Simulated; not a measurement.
**Ti2O3 under uniaxial strain: field gradients at the nuclei**

Cell: a COD entry, its atoms then relaxed with PBE in this cell.

```xyz
10
Lattice="2.5745 1.4864 4.5473 -2.5745 1.4864 4.5473 0.0000 -2.9728 4.5473" Properties=species:S:1:pos:R:3 pbc="T T T"
Ti    0.0000    0.0000   11.5428
Ti    0.0000    0.0000    8.9201
Ti    0.0000    0.0000    2.0991
Ti    0.0000    0.0000    4.7218
O    -0.9638   -1.4864    5.6842
O     1.7692   -0.0915    5.6842
O    -0.8053    1.5779    5.6842
O     0.9638    1.4864    7.9578
O    -1.7692    0.0915    7.9578
O     0.8053   -1.5779    7.9578
```

Atom numbers follow the list; atoms alike are taken as one site, whose name carries the number of the first.

Method: Kohn–Sham DFT, PBE, plane waves and PAW, scalar-relativistic, collinear spin, 420 eV cutoff, Γ-centred 9×9×9 k-points, Fermi–Dirac smearing 0.05 eV. Start moments as typed (μB): 1 on each Ti, none on the rest.

The cell is stretched along z (the third Cartesian axis of the run's cell), x and y held, and the ions relax again each time.

```
strain along z (%)  Ti: V along z (10²¹ V/m²)  O: V along z (10²¹ V/m²)
                -3                      -1.54                     -0.61
                -2                      -1.67                     -0.51
                -1                      -1.79                     -0.41
                 0                      -1.87                     -0.30
                +1                          ?                         ?
                +2                      -2.06                     -0.08
                +3                      -2.13                      0.05
```

Task: Estimate the row at +1 % from the others.

Result: Ti: -1.99; O: -0.19. Worked for Ti: a straight line through the other 6 rows has a slope of -0.098 × 10²¹ V/m² per per cent of strain and gives -1.96 at +1 %, against -1.99 from the run; over all rows the step per per cent runs from -0.13 at the compressed end to -0.069 at the stretched end, so the response isn't a straight line. For 47Ti that is −0.72 MHz of C_Q per per cent. Worked for O: a straight line through the other 6 rows has a slope of 0.109 × 10²¹ V/m² per per cent of strain and gives -0.18 at +1 %, against -0.19 from the run, so the response is nearly linear here.

At this cell the principal stresses reach 5 GPa in size with PBE, which can matter for small gradients. The run finds no gap above 0.1 eV (a metal, or nearly one), so the gradients can move by 10 % or more with the k-mesh. Semilocal functionals can leave a metal where correlation in the d or f shell opens a gap in the real compound, and that would change the values at and beside Ti. The start moments die out, and the run ends without spin.

Time and hardware: 7 timed runs behind this (inputs of 10 atoms) took 46 to 61 s of wall time each (median 53 s), on 4 threads of Intel Xeon Platinum 8259CL (Skylake/Cascade Lake). Launch command: `dft run input.yaml --threads 4 --pin off --max-ram 8192MiB --backend cpu --events-out ev --progress --plain --runs-dir out`. The hosts were shared, so the times are rough. The program was a development build.
